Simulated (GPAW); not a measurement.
Cr3As:

```
As Cr
1.0
     0.00000    2.88728    2.88728
     2.88728    0.00000    2.88728
     2.88728    2.88728    0.00000
As Cr
1 3
Direct
  0.00000 0.00000 0.00000
  0.50000 0.50000 0.50000
  0.75000 0.75000 0.75000
  0.25000 0.25000 0.25000
```

The cell comes from a database or a generator and needn't be the stable form of this composition.

Base run:

| Quantity | Value |
| --- | --- |
| Program | GPAW 26.7.0 |
| Functional | PBEsol |
| Potentials or basis | PAW data sets generated in the run's folder for this functional |
| Cutoff | 600 eV |
| Basis | pw |
| k mesh | 8 × 8 × 8 |
| Occupations | fermi-dirac, width 0.05 eV |
| Spin | collinear spin, ferromagnetic start |
| Starting moments | [0.0, 3.0, 3.0, 3.0] μB |

Its results: pressure -7.6 GPa; net moment 0.78 μB per cell; site moments As -0.00; Cr -0.03, +0.37 μB.

The run is repeated on the same cell with these changes: hubbard terms from none to Cr d U = 2 eV. What comes out?

Pressure 12.7 GPa; net moment 4.95 μB per cell; site moments As -0.07; Cr +0.52, +2.08 μB.

Caveats: only a ferromagnetic start was run, and an antiferromagnetic order may lie lower in energy (some runs); the U is typed as a test and isn't derived for this compound (some runs).

Wall-clock times with 4 atoms in the input: PBEsol+U band structure, 1.7 min; PBEsol band structure, 6.5 min. They ran on one thread of AMD EPYC 9R45 (Zen 5). This isn't a like-for-like benchmark. The hosts were shared with other jobs, which can slow a run.
